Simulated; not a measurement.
LiHS: the gap from level to level

A database entry relaxed whole under r2SCAN at zero pressure (Ama2, No. 40):

```
CELL_PARAMETERS angstrom
6.11033 0.00000 0.00000
0.00000 2.79987 2.75386
0.00000 -2.79987 2.75386
ATOMIC_POSITIONS crystal
Li 0.50000 0.50131 0.50131
Li 0.00000 0.50131 0.50131
H 0.25000 0.13039 0.98933
H 0.75000 0.98933 0.13039
S 0.75000 0.99907 0.47259
S 0.25000 0.47259 0.99907
```

Its volume is 15.70 Å³ an atom, -1.2 % against the entry's 15.90, a cell as deposited in COD (2003).

Single points on this cell with plane-wave PAW DFT (r2SCAN 500 eV, hybrids 420 eV; fermi-dirac occupations of width 0.020 eV; no moments): r2SCAN on a 6×8×8 Γ-centred mesh; HSE06 on a 4×4×4 Γ-centred mesh; PBE0 on a 4×4×4 Γ-centred mesh.

Task: How do gap, pressure and charges move from level to level?

Result: The runs give:

| level | gap (eV), or kind | pressure (GPa) | Bader charge of Li (e) | Bader charge of H (e) | Bader charge of S (e) |
| --- | --- | --- | --- | --- | --- |
| r2SCAN | 3.95 | 0.0 | +0.89 | -0.04 | -0.85 |
| HSE06 | 4.67 | 0.1 | +0.88 | -0.03 | -0.85 |
| PBE0 | 5.39 | 0.0 | +0.88 | -0.03 | -0.86 |

Under r2SCAN the gap is 3.95 eV, over mesh and band path. HSE06 moves it by +0.72 eV and PBE0 by +1.44 eV; PBE0 keeps its exact exchange at long range, which widens the gap over HSE06's by 0.72 eV on their common mesh.

Caveats: the relaxation kept the start's symmetry; HSE06 is read on its mesh and at the zone's corners, PBE0 on its mesh alone; hybrid pressures are good to a few tenths of a GPa; pressure is positive in compression.

Timing: 4 timed runs behind this (inputs of 6 atoms) took 16 to 53 s of wall time each, on 2 threads of AMD EPYC 9R45 (Zen 5). Launch command: `dft run input.yaml --threads 2 --pin off --max-ram 5632MiB --backend cpu --events-out ev --progress --plain --runs-dir out`. The hosts were shared, so the times are rough. The program was a development build.
